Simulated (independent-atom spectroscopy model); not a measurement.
# LaSi₂Rh₂: photoelectron survey

Material: LaSi₂Rh₂, density 7.568 g/cm³ (from a DFT-relaxed cell). Peak areas are calculated for a homogeneous solid (computed cross sections, dipole angular factors, TPP-2M paths, tabulated binding energies of the elements, no chemical shifts). The TPP-2M gap parameter is set to 0, which shortens the paths if the solid is an insulator. Listed are full shells bound by more than 14 eV, with kinetic energy above 150 eV and area above 1 % of the strongest (a doublet is listed only if both partners pass the cuts on binding and kinetic energy, and then whole if its stronger partner passes 1 %); Auger lines and the 2s levels of N, O and F are left out, and shallow levels are bands in real solids.

Conditions: photon energy 1486.7 eV, 54.7° between source and analyser.

Peaks as binding energy (eV) (assignment, relative intensity): 16.8 (La 5p3/2, 3.1), 19.3 (La 5p1/2, 1.5), 34.3 (La 5s, 1.5), 47.3 (Rh 4p3/2, 15.1), 50.5 (Rh 4p1/2, 7.8), 81.4 (Rh 4s, 7.2), 99.2 (Si 2p3/2, 6.9), 99.8 (Si 2p1/2, 3.5), 102.5 (La 4d5/2, 24.4), 105.3 (La 4d3/2, 16.9), 149.7 (Si 2s, 11.9), 196.0 (La 4p3/2, 17.5), 205.8 (La 4p1/2, 8.4), 274.7 (La 4s, 6.8), 307.2 (Rh 3d5/2, 92.7), 311.9 (Rh 3d3/2, 63.8), 496.5 (Rh 3p3/2, 71.9), 521.3 (Rh 3p1/2, 35.5), 628.1 (Rh 3s, 24.6), 836.0 (La 3d5/2, 100.0), 853.0 (La 3d3/2, 67.9), 1128.0 (La 3p3/2, 30.1), 1209.0 (La 3p1/2, 11.7).

Q: How do the shares of the listed intensity compare with the atomic fractions?

A: Rh: 50.5 % of the intensity, 40.0 % of the atoms; La: 45.9 % of the intensity, 20.0 % of the atoms; Si: 3.5 % of the intensity, 40.0 % of the atoms. Subshell cross sections and mean free paths differ from peak to peak.
